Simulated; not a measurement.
Steps from a short run of molecular dynamics on a 2×2×1 supercell (16 atoms) of CdSe (P6_3mc), relaxed with r2SCAN; forces from PBEsol, 3×3×2 mesh, Fermi-Dirac smearing of 0.146 eV, Langevin thermostat and barostat (NPT), set at 1700 K. Computed, non-magnetic; the trajectory is short and the cell small, so nothing here is a converged average.

Task: At 3 fs the positions in Å are
```
cell (Å): 8.683 0.000 0.000; -4.341 7.520 0.000; 0.000 0.000 7.078
Cd  -0.016   2.508   0.032
Cd   2.166   1.269   3.558
Se  -0.019   2.520   2.707
Se   2.174   1.263   6.241
Cd  -2.159   6.260   0.038
Cd   0.001   5.005   3.562
Se  -2.179   6.280   2.703
Se   0.017   5.015   6.212
Cd   4.332   2.490   0.032
Cd   6.528   1.251   3.578
Se   4.344   2.506   2.695
Se   6.511   1.275   6.232
Cd   2.185   6.262   0.030
Cd   4.341   5.010   3.554
Se   2.182   6.261   2.713
Se   4.324   5.000   6.241
```
What are the forces, and how far does the free energy (smearing included) lie above that of step 0, with the atoms on their sites?

Result: 1.2 meV an atom; forces in eV/Å:
```
cell (Å), as above: 8.683 0.000 0.000; -4.341 7.520 0.000; 0.000 0.000 7.078
Cd   0.092   0.044   0.034
Cd   0.001   0.010   0.092
Se   0.101  -0.067  -0.137
Se  -0.119  -0.099  -0.074
Cd  -0.053  -0.007  -0.044
Cd  -0.032   0.122  -0.001
Se   0.065  -0.041  -0.043
Se  -0.066   0.014   0.129
Cd   0.024   0.075   0.046
Cd  -0.115  -0.016   0.004
Se   0.040  -0.041  -0.002
Se  -0.017  -0.160   0.033
Cd  -0.057   0.093   0.065
Cd   0.040  -0.026   0.129
Se  -0.091   0.058  -0.146
Se   0.187   0.040  -0.084
```

Task: At 6 fs the positions in Å are
```
cell (Å): 8.686 0.000 0.000; -4.343 7.523 0.000; 0.000 0.000 7.081
Cd  -0.030   2.511   0.031
Cd   2.160   1.286   3.549
Se  -0.036   2.537   2.722
Se   2.175   1.274   6.251
Cd  -2.149   6.253   0.041
Cd   0.005   5.002   3.559
Se  -2.187   6.296   2.717
Se   0.029   5.019   6.197
Cd   4.322   2.476   0.034
Cd   6.547   1.247   3.588
Se   4.351   2.502   2.700
Se   6.514   1.295   6.235
Cd   2.200   6.259   0.031
Cd   4.340   5.011   3.539
Se   2.195   6.261   2.733
Se   4.310   4.991   6.256
```
What are the forces, and how far does the free energy (smearing included) lie above that of step 0, with the atoms on their sites?

Result: 4.4 meV an atom; forces in eV/Å:
```
cell (Å), as above: 8.686 0.000 0.000; -4.343 7.523 0.000; 0.000 0.000 7.081
Cd   0.174   0.092   0.072
Cd   0.006   0.015   0.156
Se   0.188  -0.145  -0.266
Se  -0.220  -0.207  -0.130
Cd  -0.103   0.012  -0.057
Cd  -0.064   0.250  -0.014
Se   0.129  -0.076  -0.098
Se  -0.101   0.030   0.261
Cd   0.068   0.142   0.089
Cd  -0.206  -0.023   0.004
Se   0.057  -0.050  -0.005
Se  -0.055  -0.297   0.074
Cd  -0.130   0.182   0.110
Cd   0.102  -0.081   0.246
Se  -0.202   0.105  -0.264
Se   0.357   0.052  -0.178
```

Task: At 9 fs the positions in Å are
```
cell (Å): 8.687 0.000 0.000; -4.344 7.523 0.000; 0.000 0.000 7.081
Cd  -0.042   2.517   0.029
Cd   2.155   1.302   3.543
Se  -0.049   2.552   2.738
Se   2.174   1.286   6.260
Cd  -2.137   6.242   0.042
Cd   0.004   4.996   3.556
Se  -2.195   6.308   2.727
Se   0.042   5.018   6.183
Cd   4.308   2.461   0.039
Cd   6.563   1.245   3.595
Se   4.361   2.497   2.710
Se   6.514   1.309   6.235
Cd   2.212   6.258   0.034
Cd   4.337   5.014   3.521
Se   2.209   6.266   2.748
Se   4.300   4.982   6.269
```
What are the forces, and how far does the free energy (smearing included) lie above that of step 0, with the atoms on their sites?

Result: 8.7 meV an atom; forces in eV/Å:
```
cell (Å), as above: 8.687 0.000 0.000; -4.344 7.523 0.000; 0.000 0.000 7.081
Cd   0.229   0.104   0.122
Cd   0.023   0.011   0.201
Se   0.272  -0.223  -0.413
Se  -0.320  -0.332  -0.176
Cd  -0.150   0.047  -0.068
Cd  -0.069   0.399  -0.028
Se   0.204  -0.089  -0.137
Se  -0.124   0.072   0.367
Cd   0.148   0.210   0.131
Cd  -0.282  -0.029   0.023
Se   0.042  -0.045  -0.028
Se  -0.093  -0.387   0.124
Cd  -0.176   0.248   0.133
Cd   0.160  -0.150   0.353
Se  -0.339   0.108  -0.349
Se   0.476   0.056  -0.257
```

Task: At 12 fs the positions in Å are
```
cell (Å): 8.688 0.000 0.000; -4.344 7.524 0.000; 0.000 0.000 7.082
Cd  -0.050   2.522   0.028
Cd   2.149   1.316   3.538
Se  -0.061   2.561   2.755
Se   2.174   1.300   6.266
Cd  -2.126   6.230   0.044
Cd   0.003   4.987   3.554
Se  -2.202   6.319   2.734
Se   0.056   5.017   6.166
Cd   4.294   2.447   0.044
Cd   6.577   1.247   3.601
Se   4.373   2.488   2.720
Se   6.516   1.323   6.236
Cd   2.223   6.254   0.034
Cd   4.337   5.020   3.502
Se   2.218   6.272   2.763
Se   4.294   4.975   6.278
```
What are the forces, and how far does the free energy (smearing included) lie above that of step 0, with the atoms on their sites?

Result: 14.1 meV an atom; forces in eV/Å:
```
cell (Å), as above: 8.688 0.000 0.000; -4.344 7.524 0.000; 0.000 0.000 7.082
Cd   0.270   0.117   0.167
Cd   0.057   0.006   0.239
Se   0.362  -0.280  -0.570
Se  -0.418  -0.466  -0.215
Cd  -0.181   0.084  -0.087
Cd  -0.067   0.552  -0.061
Se   0.278  -0.102  -0.169
Se  -0.165   0.108   0.497
Cd   0.249   0.279   0.180
Cd  -0.359  -0.069   0.060
Se  -0.003  -0.004  -0.061
Se  -0.137  -0.463   0.165
Cd  -0.208   0.317   0.168
Cd   0.200  -0.231   0.433
Se  -0.453   0.102  -0.430
Se   0.576   0.050  -0.316
```

The PBEsol dynamics run behind this (16 atoms in its input) was stopped at its time limit after 7.7 min of wall time on 4 threads of Arm Neoverse N1, with a peak memory of 2.4 GiB. Command: `dft run input.yaml --threads 4 --pin off --max-ram 3686MiB --backend cpu --events-out ev --progress --plain --runs-dir out`. The host was shared with other jobs. The program was a development build.
